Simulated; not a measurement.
TaCo3: equation of state with PBEsol

The system is TaCo3.

```
CELL_PARAMETERS angstrom
3.67000 0.00000 0.00000
0.00000 3.67000 0.00000
0.00000 0.00000 3.67000
ATOMIC_POSITIONS crystal
Ta 0.00000 0.00000 0.00000
Co 0.50000 0.50000 0.00000
Co 0.50000 0.00000 0.50000
Co 0.00000 0.50000 0.50000
```

```json
{"Program": "unnamed code", "Task": "equation of state", "Functional": "PBEsol", "Potentials or basis": "built-in PAW", "Cutoff": "420 eV", "Density cutoff": "1680 eV", "k mesh": "7 × 7 × 7", "Occupations": "fermi-dirac, width 0.05 eV", "Spin": "collinear spin, ferromagnetic start", "Starting moments": "[0.0, 2.0, 2.0, 2.0] μB"}
```

```json
{
  "Equilibrium volume": "11.59 Å³/atom (rough: see the caveat)",
  "Bulk modulus": "325 GPa (rough)"
}
```

Energy against volume, from the lowest point:
| volume (Å³/atom) | energy (meV/atom) |
| --- | --- |
| 11.616 | 0.00 |
| 11.863 | 6.33 |
| 12.111 | 20.47 |
| 12.358 | 41.59 |
| 12.605 | 69.22 |
| 12.852 | 98.75 |
| 13.099 | 133.03 |

All runs of the series together: 2 min on 2 threads of Arm Neoverse V2 (shared host).

Caveat: the fit is doubtful: noisy points or a state that changes with volume; the minimum lies near or beyond the end of the volumes run. The run has no spin-orbit coupling, so splittings on Ta are missing.
